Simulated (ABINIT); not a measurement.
# PrHg (Pm-3m) in ABINIT: further runs

The runs below take PrHg through relaxation of cell and atoms, single point, phonons, with PBEsol+U, LDA+U.

All numbers are computed with ABINIT 10.8.3 (patched build); they aren't measurements. Logs are shortened: lines on timing, memory, paths and dates and some standing lists are left out, and cuts for length are marked. The log counts tension as positive stress, the text compression.

## Step 1: The crystal as given

Symmetry: Pm-3m, No. 221, cubic system. Conventional cell: a = 3.799 Å, b = 3.799 Å, c = 3.799 Å, α = 90.00°, β = 90.00°, γ = 90.00°. Hg (site symmetry m-3m) is surrounded by 8 Pr at 3.29 Å. Pr (site symmetry m-3m) is surrounded by 8 Hg at 3.29 Å.

## Step 2: Relaxation of cell and atoms, PBEsol+U, collinear spin, ferromagnetic start

Contents of run.abi:

```
# Pseudopotentials
pp_dirpath "./"
pseudos "Hg.GGA_PBE-dft.xml, Pr.GGA_PBE-dft.xml"

# Structure
acell 3*1.0
rprim
     7.1790695475     0.0000000000     0.0000000000
     0.0000000000     7.1790695475     0.0000000000
     0.0000000000     0.0000000000     7.1790695475
ntypat 2
znucl 80 59
natom 2
typat 1 2
chkprim 0
chksymtnons 0
tolsym 1.0e-6
xred
            0.0            0.0            0.0
            1/2            1/2            1/2

# Plane-wave basis
ecut 15.4
pawecutdg 30.8
pawxcdev 0
ecutsm 0.5

# k points
kptopt 1
ngkpt 5 5 5
nshiftk 1
shiftk 0.0 0.0 0.0

# Exchange and correlation
ixc -116133

# Bands and occupations
nband 24
occopt 3
tsmear 0.00183747

# Spin
nsppol 2
spinat
     0.0000000000     0.0000000000     0.0000000000
     0.0000000000     0.0000000000     2.0000000000

# DFT+U
usepawu 2
lpawu -1 3
upawu 0.0 7.0 eV
jpawu 0.0 0.7 eV

# SCF cycle
nstep 80
tolvrs 1.0e-10

# Output
iomode 3
prteig 0
prtebands 0
prtwf 0
prtden 0

# Relaxation
ionmov 2
optcell 2
ntime 50
tolmxf 2.0e-5
dilatmx 1.08
```

Potentials or basis: unnamed-code PAW PBE default generated set, frozen core.

Run with:

```console
abinit run.abi > log 2>&1
```

run.abo:

```text
[... set-up lines left out ...]
 ETOT  1  -195.94619178719    -1.959E+02 6.184E+00 1.095E+02 3.285E+00 3.285E+00
 ETOT  2  -203.21577672423    -7.270E+00 2.079E-01 2.527E+02 2.980E+00 3.048E-01
 ETOT  3  -203.60475645337    -3.890E-01 3.207E-01 3.282E+02 4.597E+00 4.902E+00
 ETOT  4  -203.50318889410     1.016E-01 2.498E-01 2.466E+02 1.884E-01 4.713E+00
 ETOT  5  -203.49261012641     1.058E-02 1.086E-01 1.874E+01 1.683E+00 3.030E+00
 ETOT  6  -203.50641380660    -1.380E-02 4.601E-01 1.953E+01 2.354E-01 3.266E+00
 ETOT  7  -203.48923109336     1.718E-02 4.906E-01 3.912E-01 6.645E-01 2.601E+00
 ETOT  8  -203.50549496087    -1.626E-02 1.644E-01 8.649E+00 4.018E-01 2.199E+00
 ETOT  9  -203.51440715664    -8.912E-03 7.340E-02 1.455E+00 1.806E-01 2.380E+00
 ETOT 10  -203.51321530376     1.192E-03 1.011E-01 7.878E-01 1.891E-01 2.569E+00
 ETOT 11  -203.51541693321    -2.202E-03 6.672E-03 1.605E-01 1.405E-02 2.555E+00
 ETOT 12  -203.51589333716    -4.764E-04 1.873E-03 1.598E-01 1.652E-02 2.572E+00
 ETOT 13  -203.51590196532    -8.628E-06 1.677E-02 2.488E-03 3.787E-02 2.534E+00
 ETOT 14  -203.51590983923    -7.874E-06 7.986E-04 3.380E-03 8.140E-04 2.533E+00
 ETOT 15  -203.51591257467    -2.735E-06 2.008E-03 8.077E-05 7.018E-03 2.540E+00
 ETOT 16  -203.51591364839    -1.074E-06 4.743E-04 8.523E-04 2.754E-03 2.537E+00
 ETOT 17  -203.51591359507     5.332E-08 8.846E-04 4.394E-05 1.947E-03 2.539E+00
 ETOT 18  -203.51591360245    -7.375E-09 4.609E-04 3.907E-05 1.465E-03 2.541E+00
 ETOT 19  -203.51591359714     5.312E-09 7.706E-04 5.952E-07 6.239E-04 2.540E+00
 ETOT 20  -203.51591359850    -1.361E-09 5.732E-04 7.799E-07 1.553E-04 2.540E+00
 ETOT 21  -203.51591359861    -1.111E-10 6.173E-04 2.857E-07 3.117E-05 2.540E+00
 ETOT 22  -203.51591359854     7.248E-11 6.767E-04 2.641E-08 3.468E-05 2.540E+00
 ETOT 23  -203.51591359853     6.679E-12 5.348E-04 4.912E-11 1.783E-05 2.540E+00

 At SCF step   23       nres2   =  4.91E-11 < tolvrs=  1.00E-10 =>converged.

 Cartesian components of stress tensor (hartree/bohr^3)
  sigma(1 1)= -3.35507023E-05  sigma(3 2)=  0.00000000E+00
  sigma(2 2)= -3.35507023E-05  sigma(3 1)=  0.00000000E+00
  sigma(3 3)= -3.35507023E-05  sigma(2 1)=  0.00000000E+00

--- !ResultsGS
iteration_state: {dtset: 1, itime: 1, icycle: 1, }
comment   : Summary of ground state results
lattice_vectors:
- [  7.1790695,   0.0000000,   0.0000000, ]
- [  0.0000000,   7.1790695,   0.0000000, ]
- [  0.0000000,   0.0000000,   7.1790695, ]
lattice_lengths: [   7.17907,    7.17907,    7.17907, ]
lattice_angles: [ 90.000,  90.000,  90.000, ] # degrees, (23, 13, 12)
lattice_volume:   3.7000235E+02
convergence: {deltae:  6.679E-12, res2:  4.912E-11, residm:  5.348E-04, diffor: null, }
etotal    :  -2.03515914E+02
entropy   :   0.00000000E+00
fermie    :   2.42502018E-01
cartesian_stress_tensor: # hartree/bohr^3
- [ -3.35507023E-05,   0.00000000E+00,   0.00000000E+00, ]
- [  0.00000000E+00,  -3.35507023E-05,   0.00000000E+00, ]
- [  0.00000000E+00,   0.00000000E+00,  -3.35507023E-05, ]
pressure_GPa:   9.8710E-01
xred      :
- [  0.0000E+00,   0.0000E+00,   0.0000E+00, Hg]
- [  5.0000E-01,   5.0000E-01,   5.0000E-01, Pr]
cartesian_forces: # hartree/bohr
- [ -0.00000000E+00,  -0.00000000E+00,  -0.00000000E+00, ]
- [ -0.00000000E+00,  -0.00000000E+00,  -0.00000000E+00, ]
force_length_stats: {min:   0.00000000E+00, max:   0.00000000E+00, mean:   0.00000000E+00, }
[... 446 lines left out ...]
 Cartesian coordinates (xcart) [bohr]
  0.00000000000000E+00  0.00000000000000E+00  0.00000000000000E+00
  3.61490330017819E+00  3.61490330017819E+00  3.61490330017819E+00
 Reduced coordinates (xred)
  0.00000000000000E+00  0.00000000000000E+00  0.00000000000000E+00
  5.00000000000000E-01  5.00000000000000E-01  5.00000000000000E-01
 Cartesian forces (fcart) [Ha/bohr]; max,rms= 0.00000E+00 0.00000E+00 (free atoms)
 -0.00000000000000E+00 -0.00000000000000E+00 -0.00000000000000E+00
 -0.00000000000000E+00 -0.00000000000000E+00 -0.00000000000000E+00
 Gradient of E wrt nuclear positions in reduced coordinates (gred)
  0.00000000000000E+00  0.00000000000000E+00  0.00000000000000E+00
  0.00000000000000E+00  0.00000000000000E+00  0.00000000000000E+00
 Scale of Primitive Cell (acell) [bohr]
  7.22980660035638E+00  7.22980660035638E+00  7.22980660035637E+00
 Real space primitive translations (rprimd) [bohr]
  7.22980660035638E+00  0.00000000000000E+00  0.00000000000000E+00
  0.00000000000000E+00  7.22980660035638E+00  0.00000000000000E+00
  0.00000000000000E+00  0.00000000000000E+00  7.22980660035637E+00
 Unitary Cell Volume (ucvol) [Bohr^3]=  3.77902739130580E+02
 Angles (23,13,12)= [degrees]
  9.00000000000000E+01  9.00000000000000E+01  9.00000000000000E+01
 Lengths [Bohr]
  7.22980660035638E+00  7.22980660035638E+00  7.22980660035637E+00
 Stress tensor in cartesian coordinates (strten) [Ha/bohr^3]
 -4.22005952127602E-08  0.00000000000000E+00  0.00000000000000E+00
  0.00000000000000E+00 -4.22005951884741E-08  0.00000000000000E+00
  0.00000000000000E+00  0.00000000000000E+00 -4.22005951399018E-08
 Total energy (etotal) [Ha]= -2.03516043181528E+02

 Difference of energy with previous step (new-old):
           Absolute (Ha)=-1.23846E-07
           Relative     =-6.08533E-10

 At Broyd/MD step   4, gradients are converged :
  max grad (force/stress) = 4.2201E-06 < tolmxf= 2.0000E-05 ha/bohr (free atoms)

================================================================================

 ----iterations are completed or convergence reached----

 Mean square residual over all n,k,spin=   82.530E-09; max=  13.956E-06
 reduced coordinates (array xred) for    2 atoms
       0.000000000000      0.000000000000      0.000000000000
       0.500000000000      0.500000000000      0.500000000000
 rms dE/dt=  0.0000E+00; max dE/dt=  0.0000E+00; dE/dt below (all hartree)
    1       0.000000000000      0.000000000000      0.000000000000
    2       0.000000000000      0.000000000000      0.000000000000

 cartesian coordinates (angstrom) at end:
    1      0.00000000000000     0.00000000000000     0.00000000000000
    2      1.91292444477459     1.91292444477459     1.91292444477459

 cartesian forces (hartree/bohr) at end:
    1     -0.00000000000000    -0.00000000000000    -0.00000000000000
    2     -0.00000000000000    -0.00000000000000    -0.00000000000000
 frms,max,avg= 0.0000000E+00 0.0000000E+00   0.000E+00  0.000E+00  0.000E+00 h/b

 cartesian forces (eV/Angstrom) at end:
    1     -0.00000000000000    -0.00000000000000    -0.00000000000000
    2     -0.00000000000000    -0.00000000000000    -0.00000000000000
 frms,max,avg= 0.0000000E+00 0.0000000E+00   0.000E+00  0.000E+00  0.000E+00 e/A
 length scales=  7.229806600356  7.229806600356  7.229806600356 bohr
              =  3.825848889549  3.825848889549  3.825848889549 angstroms
 Fermi (or HOMO) energy (hartree) =   0.23583   Average Vxc (hartree)=  -0.39327
 Magnetization (Bohr magneton)=  2.89407105E+00
 Total spin up =  1.79470355E+01   Total spin down =  1.50529645E+01
 Eigenvalues (hartree) for nkpt=  10  k points, SPIN UP:
 kpt#   1, nband= 24, wtk=  0.00800, kpt=  0.0000  0.0000  0.0000 (reduced coord)
  -4.00928   -2.11161   -2.11161   -2.11161   -1.07126   -0.40645   -0.40645   -0.40645
  -0.04740   -0.04740   -0.03375   -0.03043   -0.03043   -0.03043    0.11433    0.23458
   0.23458    0.23458    0.23912    0.23912    0.37936    0.37936    0.37936    0.40013
      occupation numbers for kpt#   1
   1.00000    1.00000    1.00000    1.00000    1.00000    1.00000    1.00000    1.00000
   1.00000    1.00000    1.00000    1.00000    1.00000    1.00000    1.00000    0.66394
   0.66394    0.66394    0.14310    0.14310    0.00000    0.00000    0.00000    0.00000
 prteigrs : prtvol=0 or 1, do not print more k-points.

 Eigenvalues (hartree) for nkpt=  10  k points, SPIN DOWN:
 kpt#   1, nband= 24, wtk=  0.00800, kpt=  0.0000  0.0000  0.0000 (reduced coord)
  -4.00906   -2.11139   -2.11139   -2.11139   -1.02750   -0.37081   -0.37081   -0.37081
  -0.04610   -0.04610   -0.02970   -0.02970   -0.02970   -0.02579    0.26122    0.26122
   0.32188    0.32188    0.32188    0.33127    0.33127    0.33127    0.37477    0.42367
      occupation numbers for kpt#   1
   1.00000    1.00000    1.00000    1.00000    1.00000    1.00000    1.00000    1.00000
   1.00000    1.00000    1.00000    1.00000    1.00000    1.00000    0.00000    0.00000
   0.00000    0.00000    0.00000    0.00000    0.00000    0.00000    0.00000    0.00000
 prteigrs : prtvol=0 or 1, do not print more k-points.

--- !EnergyTerms
iteration_state     : {dtset: 1, itime: 4, icycle: 1, }
comment             : Components of total free energy in Hartree
kinetic             :  3.45027965304499E+01
hartree             :  5.27251414571475E+01
xc                  : -1.60460876407295E+01
Ewald energy        : -1.40489855575038E+02
psp_core            :  9.09340826015499E+00
local_psp           : -1.34515738826843E+02
PAW spherical_terms : -8.78235146091468E+00
internal            : -2.03512687255774E+02
'-kT*entropy'       : -3.35604397736091E-03
total_energy        : -2.03516043299751E+02
total_energy_eV     : -5.53795366148332E+03
...

--- !EnergyTermsDC
iteration_state     : {dtset: 1, itime: 4, icycle: 1, }
comment             : '"Double-counting" decomposition of free energy'
band_energy         : -2.44357174827521E+01
Ewald energy        : -1.40489855575038E+02
psp_core            :  9.09340826015499E+00
xc_dc               : -5.03583816440424E+01
PAW spherical_terms :  2.67785930412659E+00
internal            : -2.03512687137551E+02
'-kT*entropy'       : -3.35604397736091E-03
total_energy_dc     : -2.03516043181529E+02
total_energy_dc_eV  : -5.53795365826632E+03
...

--- !EnergyTermsWithPAWCore
iteration_state     : {dtset: 1, itime: 4, icycle: 1, }
comment             : 'Components of total free energy, including PAW core contributions'
Total energy        : -2.61677834695371E+04
Total energy DC     : -2.61677834694188E+04
Total energy (eV)   : -7.12061663190770E+05
Total energy DC (eV): -7.12061663187553E+05
...

 Cartesian components of stress tensor (hartree/bohr^3)
  sigma(1 1)= -4.22005952E-08  sigma(3 2)=  0.00000000E+00
  sigma(2 2)= -4.22005952E-08  sigma(3 1)=  0.00000000E+00
  sigma(3 3)= -4.22005951E-08  sigma(2 1)=  0.00000000E+00

-Cartesian components of stress tensor (GPa)         [Pressure=  1.2416E-03 GPa]
- sigma(1 1)= -1.24158438E-03  sigma(3 2)=  0.00000000E+00
- sigma(2 2)= -1.24158438E-03  sigma(3 1)=  0.00000000E+00
- sigma(3 3)= -1.24158437E-03  sigma(2 1)=  0.00000000E+00

== END DATASET(S) ==============================================================
================================================================================

 -outvars: echo values of variables after computation  --------
            acell      7.2298066004E+00  7.2298066004E+00  7.2298066004E+00 Bohr
           etotal     -2.0351604318E+02
            fcart     -0.0000000000E+00 -0.0000000000E+00 -0.0000000000E+00
                      -0.0000000000E+00 -0.0000000000E+00 -0.0000000000E+00
           strten     -4.2200595213E-08 -4.2200595188E-08 -4.2200595140E-08
                       0.0000000000E+00  0.0000000000E+00  0.0000000000E+00
           xangst      0.0000000000E+00  0.0000000000E+00  0.0000000000E+00
                       1.9129244448E+00  1.9129244448E+00  1.9129244448E+00
             xred      0.0000000000E+00  0.0000000000E+00  0.0000000000E+00
                       5.0000000000E-01  5.0000000000E-01  5.0000000000E-01
 Calculation completed.
```

It took 8.7 min on 1 thread of Arm Neoverse V1, shared host; peak memory 0.34 GiB.

Results:

- Free energy: -5537.9537 eV
- Relaxed volume: 28.00 Å³/atom
- Relaxed cell: a = 3.826 Å, b = 3.826 Å, c = 3.826 Å, α = 90.00°, β = 90.00°, γ = 90.00°
- Space group after relaxing (to 0.05 Å): Pm-3m (No. 221)
- Energy gained by relaxing: 1.8 meV/atom
- Ionic steps: 4
- Pressure after relaxing: 0.0 GPa
- Band gap on the k mesh: none (metal or under the smearing width)
- Net moment: 2.89 μB per cell
- Site moments: Hg +0.03; Pr +2.55 μB

The path:
| step | energy change (eV) | largest force (eV/Å) | pressure (GPa) | volume (Å³) |
| --- | --- | --- | --- | --- |
| 1 | 0.0000 | 0.0000 | 0.99 | 54.83 |
| 2 | -0.0009 | 0.0000 | 0.84 | 54.99 |
| 3 | -0.0035 | 0.0000 | 0.03 | 55.96 |
| 4 | -0.0035 | 0.0000 | 0.00 | 56.00 |

Final structure:
```yaml
crystal:
  lattice:
    - [3.82585, 0.00000, 0.00000]
    - [0.00000, 3.82585, 0.00000]
    - [0.00000, 0.00000, 3.82585]
  atoms:
    - { symbol: Hg, position: [0.00000, 0.00000, 0.00000] }
    - { symbol: Pr, position: [0.50000, 0.50000, 0.50000] }
```

Caveat: Libxc's GGAs can fail where the two spin gradients oppose each other; the magnetic or orbital state may not be the lowest; the PAW data sets were made with another functional, which shifts forces and pressure a little.

[end of part 1 of 4]
